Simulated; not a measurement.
# Al3Pt2: the cost of one run

Computed with an electronic-structure code (DFT PBE, scalar-relativistic, plane waves, PAW, unless a step's input says otherwise).

4 further runs of the same task are left out: 1 for a known fault of the program, 2 that didn't finish, 1 set aside as unsound or not needed.

## (1) The starting structure

The structure is trigonal, space group P-3m1 (No. 164). The conventional cell has a = 4.242 Å, b = 4.242 Å, c = 5.232 Å, α = 90.00°, β = 90.00°, γ = 120.00°. Al (site symmetry -3m) has 6 Pt at 2.60 Å as nearest neighbours. Al (site symmetry 3m) is surrounded by 5 Pt at 2.51 to 2.72 Å. Pt (site symmetry 3m) has 8 Al at 2.51 to 2.72 Å as nearest neighbours.

Coordinates:

```xyz
5
Lattice="4.2418 0.0000 0.0000 -2.1209 3.6735 0.0000 0.0000 0.0000 5.2316" Properties=species:S:1:pos:R:3 pbc="T T T"
Al    0.0000    0.0000    0.0000
Al    0.0000    2.4490    3.3843
Al    2.1209    1.2245    1.8472
Pt    0.0000    2.4490    0.8731
Pt    2.1209    1.2245    4.3585
```

It goes back to an entry of the Materials Project, which need not be the stable form.

This cell was relaxed beforehand with the same method: volume 16.30 Å³/atom, gap on the mesh none (metal).

## (2) The bulk in the cell of the plane

File input.yaml:

```yaml
crystal:
  lattice:
    - [4.2417542125, 0.0, 0.0]
    - [-2.1208771063, 3.6734669047, 0.0]
    - [0.0, 0.0, 5.2315612736]
  atoms:
    - { symbol: Al, position: [0.0, 0.0, 0.0] }
    - { symbol: Al, position: [0.3333333333, 0.6666666667, 0.6469027878] }
    - { symbol: Al, position: [0.6666666667, 0.3333333333, 0.3530972122] }
    - { symbol: Pt, position: [0.3333333333, 0.6666666667, 0.1668829313] }
    - { symbol: Pt, position: [0.6666666667, 0.3333333333, 0.8331170687] }
basis:
  ecutwfc: 420
kpoints:
  mp_grid: { grid: [9, 9, 7] }
hamiltonian:
  xc: pbe
scf:
  occupations: { method: gaussian, width: 0.1 }
output:
  forces: true
  stress: true
  eigenvalues: true
```

On the command line:

```
$ dft run input.yaml --threads 2 --pin off --max-ram 5632MiB --backend cpu --events-out ev --progress --plain --runs-dir out
```

Q: Estimate wall time and peak memory on 2 threads of INTEL XEON PLATINUM 8581C at 2.30GHz (Emerald Rapids), shared host.

About 2 s, with a peak of 0.48 GiB.
